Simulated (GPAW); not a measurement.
AlRh:

```
CELL_PARAMETERS angstrom
2.97732 0.00000 0.00000
0.00000 2.97732 0.00000
0.00000 0.00000 2.97732
ATOMIC_POSITIONS crystal
Rh 0.50000 0.50000 0.50000
Al 0.00000 0.00000 0.00000
```

The cell comes from a database or a generator and needn't be the stable form of this composition.

* Program: GPAW 26.7.0
* Task: relaxation of cell and atoms
* Functional: LDA
* Potentials or basis: the program's PAW data sets (release 1.2.1) made for this functional
* Cutoff: 600 eV
* Basis: pw
* k mesh: 9 × 9 × 9
* Occupations: fermi-dirac, width 0.05 eV
* Spin: no spin polarisation
* Hubbard terms: Rh d U = 6 eV

At the start: pressure -11.5 GPa; volume 13.20 Å³/atom.

How do energy, volume and symmetry change on relaxing?

Over 4 steps the energy falls by 28.3 meV/atom and the volume is 12.45 Å³/atom (-5.6 %); space group Pm-3m (No. 221, to 0.05 Å).

Step by step:
| step | energy change (eV) | largest force (eV/Å) | pressure (GPa) | volume (Å³) |
| --- | --- | --- | --- | --- |
| 1 | 0.0000 | 0.0000 | -11.54 | 26.39 |
| 2 | -0.0323 | 0.0000 | -7.87 | 25.86 |
| 3 | -0.0565 | 0.0000 | 0.69 | 24.82 |
| 4 | -0.0566 | 0.0000 | -0.03 | 24.90 |

Final structure:
```
CELL_PARAMETERS angstrom
2.92017 0.00000 0.00000
0.00000 2.92017 0.00000
0.00000 0.00000 2.92017
ATOMIC_POSITIONS crystal
Rh 0.50000 0.50000 0.50000
Al 0.00000 0.00000 0.00000
```

Caveat: the real-space grid changes only in steps as the cell moves; U without spin polarisation on a metal has little footing; the U is typed as a test and isn't derived for this compound.

The LDA+U cell relaxation behind this (2 atoms in its input) took 39 s on one thread of Arm Neoverse V2. The host was shared with other jobs, which can slow a run.
